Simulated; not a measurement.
# TiS: how the settings move a relaxation

Aim: see which settings change the result for TiS, by how much, and at what cost.

Program: an electronic-structure code. Level of theory: reference: DFT, PBE, PAW with the program's default frozen-core files, scalar-relativistic. These are calculated values, not measurements.

## (1) Starting point

It takes space group P-6m2 (No. 187, hexagonal). Conventional cell: a = 3.267 Å, b = 3.267 Å, c = 3.217 Å, α = 90.00°, β = 90.00°, γ = 120.00°. Around Ti (site symmetry -6m2) lie 6 S at 2.48 Å. S (site symmetry -6m2) is surrounded by 6 Ti at 2.48 Å.

As a file:

```xyz
2
Lattice="3.2672 0.0000 0.0000 -1.6336 2.8295 0.0000 0.0000 0.0000 3.2171" Properties=species:S:1:pos:R:3 pbc="T T T"
Ti    1.6336    0.9432    0.0000
S     0.0000    0.0000    1.6085
```

## (2) Reference

File input.yaml:

```yaml
crystal:
  lattice:
    - [3.2671707815, 0.0, 0.0]
    - [-1.6335853908, 2.8294528953, 0.0]
    - [0.0, 0.0, 3.21706211]
  atoms:
    - { symbol: Ti, position: [0.6666666667, 0.3333333333, 0.0] }
    - { symbol: S, position: [0.0, 0.0, 0.5] }
kpoints:
  mp_grid: { grid: [13, 13, 11] }
scf:
  occupations: { method: fermi_dirac, width: 0.05 }
hamiltonian:
  xc: pbe
  pseudopotentials: { kind: paw }
output:
  forces: true
  stress: true
relax:
  f_tol: 0.01
  max_steps: 30
  cell: { stress_tol: 0.05, fix: [volume] }
```

Command:

```
$ dft run input.yaml --threads 1 --pin off --max-ram 2048MiB --backend cpu --events-out ev --progress --plain --runs-dir out
```

The main lines of its log:

```text
[...]
Basis set: ecut = 420 eV, 611 PW (Γ), exchange–correlation on 48×48×48 points (8 copies of the dense FFT grid, shifted against one another)
[...]
k-points: 126 of 1859 (time reversal used)
[...]
SCF iter   1: F=—  HF=-3404.711947 eV  |F-HF|=—  |Δ(HF+E_count)|=         —  Δρ=6.34e-3  dr2=1.02e-2  ethr=1.77e-3  ⟨swp⟩=5.0  Hψ=8881  notcnv=0
preconditioner: auto → none  [metal: Δε(μ)=0.043 eV  Ē_g=8.087 eV  σ=0.050 eV  W_gap=0.21  n_scr=8 (ndim 8)  ℏωp=21.5 eV  f_vac=0.000  D(μ)=0.32/eV (n_scr^D=0)  sad-step TF]
SCF iter   2: F=—  HF=-3404.710202 eV  |F-HF|=—  |Δ(HF+E_count)|=   1.75e-3  Δρ=3.68e-3  dr2=3.53e-3  ethr=5.67e-5  ⟨swp⟩=2.0  Hψ=3128  notcnv=0
[...]
relax step   1: F+E_penalty+E_count = -3404.71030252 eV  Δ(F+E_penalty+E_count) = +0.000e0 eV  max|allowed force component| = 2.313e-17 eV/Å  Δτ_max = 0.0000 Å  P = +0.181 GPa  Ω = 29.740 Å³  fix = [volume]  reactions: volume +0.181 GPa  (6 SCF iters, dr2 thre
[...]
SCF iter   6: F=-3404.710303 eV  HF=-3404.710303 eV  |F-HF|=0.00e0  |Δ(HF+E_count)|=  4.55e-13  Δρ=3.34e-9  dr2=1.39e-15  ethr=1.00e-12  ⟨swp⟩=1.0  Hψ=1638  notcnv=0
SCF iter   7: F=-3404.710303 eV  HF=-3404.710303 eV  |F-HF|=0.00e0  |Δ(HF+E_count)|=    0.00e0  Δρ=8.74e-10  dr2=1.00e-16  ethr=1.00e-12  ⟨swp⟩=2.0  Hψ=4235  notcnv=0
[...]
relax step   2: F+E_penalty+E_count = -3404.71030252 eV  Δ(F+E_penalty+E_count) = -3.593e-10 eV  max|allowed force component| = 3.238e-17 eV/Å  Δτ_max = 0.0000 Å  P = +0.181 GPa  Ω = 29.740 Å³  fix = [volume]  reactions: volume +0.181 GPa  stress off target by
[...]
SCF converged after 7 iterations
Free energy (F): -3404.710303 eV
[...]
E sigma→0 (E₀):  -3404.708826 eV
[...]
Fermi energy:    13.572842 eV
[...]
  P = ⅓ Tr σ = 0.1814 GPa (1.814 kbar)
--- Relaxed structure (1 steps of the walk, 1 accepted, 1 SCFs on fresh bases) ---
[...]
```

Wall time 10 s (1 thread of Arm Neoverse V1, shared host); peak memory 0.35 GiB.

## (3) Changing settings: pseudopotentials.kind nc, pseudopotentials.accuracy standard, ecutwfc 22.0 Ry

input.yaml: that of step 2 with these lines changed.

```diff
@@ -14,3 +14,3 @@
   xc: pbe
-  pseudopotentials: { kind: paw }
+  pseudopotentials: { kind: nc, accuracy: standard }
 output:
@@ -18,2 +18,6 @@
   stress: true
+  write_density: true
+  write_potential: true
+  elf: true
+  volumetric_format: npy
 relax:
@@ -22 +26,3 @@
   cell: { stress_tol: 0.05, fix: [volume] }
+basis:
+  ecutwfc: "22.0 Ry"
```

Command:

```
$ dft run input.yaml --threads 1 --pin off --max-ram 2048MiB --backend cpu --events-out ev --progress --plain --runs-dir out
```

Log, shortened:

```text
Warning: basis.ecutwfc = 299.325248705868 eV is below the records' recommended 1142.878222 eV, and the density's cutoff is lower with it unless basis.ecutrho_ratio is high enough to keep the records' density cutoff: compare with a run at a higher cutoff
[...]
Pseudopotentials: kind: nc
Pseudopotential: Ti, nc, valence charge 12, recommended cutoff 1142.878222 eV (normal), Ti.nc.paw (PseudoDojo's, or run here from an input of PseudoDojo's; its table is named by hamiltonian.pseudopotentials.accuracy)
Pseudopotential: S, nc, valence charge 6, recommended cutoff 770 eV (normal), S.nc.paw (PseudoDojo's, or run here from an input of PseudoDojo's; its table is named by hamiltonian.pseudopotentials.accuracy)
Functional definition: PBE
[...]
Crystal: 2 atoms, lattice volume = 29.740 Å³
Basis set: ecut = 299.325248705868 eV, 339 PW (Γ), exchange–correlation on 40×40×40 points (8 copies of the dense FFT grid, shifted against one another)
Bands: 13, of which v1, the nominal top of the filled ones, is band 9 counted from 1 (8 counted from 0)
Symmetry: 12 space group operations
Space group: P-6m2 (ITA 187), of the structure as read, at distance tolerance 3.1e-5 Å
k-points: 126 of 1859 (time reversal used)
[...]
SCF iter   1: F=—  HF=-1895.356795 eV  |F-HF|=—  |Δ(HF+E_count)|=         —  Δρ=2.06e-1  dr2=7.41e0  ethr=3.10e-3  ⟨swp⟩=5.4  Hψ=9391  notcnv=0
[...]
relax step  18: F+E_penalty+E_count = -1892.13452594 eV  Δ(F+E_penalty+E_count) = +3.477e-3 eV  max|allowed force component| = 7.401e-17 eV/Å  Δτ_max = 0.0000 Å  P = -2.221 GPa  Ω = 29.740 Å³  fix = [volume]  reactions: volume -2.221 GPa  stress off target by 2.08e-2 GPa on what of the [...]
SCF converged after 5 iterations
Free energy (F): -1892.134526 eV
[...]
E sigma→0 (E₀):  -1892.133864 eV
Entropy (-TS):   -0.001323 eV (-0.661 meV/atom)
Fermi energy:    15.447902 eV
[...]
--- Forces (eV/Å), atoms counted from 1 ---
  atom   1  Ti     0.00000000    -0.00000000     0.00000000
  atom   2  S      0.00000000    -0.00000000     0.00000000
[...]
--- Stress (GPa, compression-positive) ---
       -2.231059       0.000000       0.000000
        0.000000      -2.231059      -0.000000
        0.000000      -0.000000      -2.199900
  P = ⅓ Tr σ = -2.2207 GPa (-22.207 kbar)
--- Band table (eV; the first three rows and the last of 126) ---
  k-point 0: bands = ["-47.2840", "-24.6068", "-24.2888", "-24.2888", "-1.4176", "11.2816", "11.4156", "11.4156", "12.5251", "17.5671", "17.5671", "18.0699", "18.4475"]
[...]
--- Relaxed structure (10 steps of the walk, 9 accepted, 8 SCFs on fresh bases) ---
  F+E_penalty+E_count = -1892.13452594 eV   max|allowed force component| = 7.401e-17 eV/Å   (the final SCF, on the basis selected at the relaxed cell)
  cell:  # Å, volume = 29.7395 Å³
    - [3.2544397484411967, 2.8754970522473923e-11, -2.364941668490226e-19]
    - [-1.6272198742455009, 2.818427497221537, 1.1824708342632021e-19]
    - [-2.328670505109587e-19, -8.332540619949446e-34, 3.242280971698625]
  atoms:
    - { symbol: Ti, position: [0.6666666666666667, 0.3333333333333333, 6.018531076210112e-36] }
    - { symbol: S, position: [-2.7755575615628914e-17, 5.899159118712332e-34, 0.49999999999999994] }
```

It took 53 s on 1 thread of Arm Neoverse V1, shared host; peak memory 0.28 GiB.

After a change of potentials the difference of the totals has no physical meaning; the pressure goes from 0.2 to -2.2 GPa. The cutoff changed too. The cutoff is under what these potentials recommend, as the log warns, so basis error is mixed in.

## (4) Side by side

```
                                                                             run     ending   energy change  pressure (GPa)  gap (eV)  force (eV/Å)  cycles  time
                                                                       reference  converged               -             0.2      0.00          0.00      13  10 s
1: pseudopotentials.kind nc, pseudopotentials.accuracy standard, ecutwfc 22.0 Ry  converged  not comparable            -2.2      0.00          0.00      88  53 s
```

Times don't compare one to one where runs were asked for different outputs or read a saved state (see the inputs); cycles may leave out searches for a lower state.

**Reading.** A change of potentials puts the total energy on another scale; the pressure goes from 0.2 to -2.2 GPa. The cutoff changed too. The cutoff is under what these potentials recommend, as the log warns, so basis error is mixed in. Run 1 ran under the cutoff that the potentials recommend, as the log warns, so basis error is mixed into its values. The reference has no spin polarisation; with Ti present, a magnetic state may lie lower.
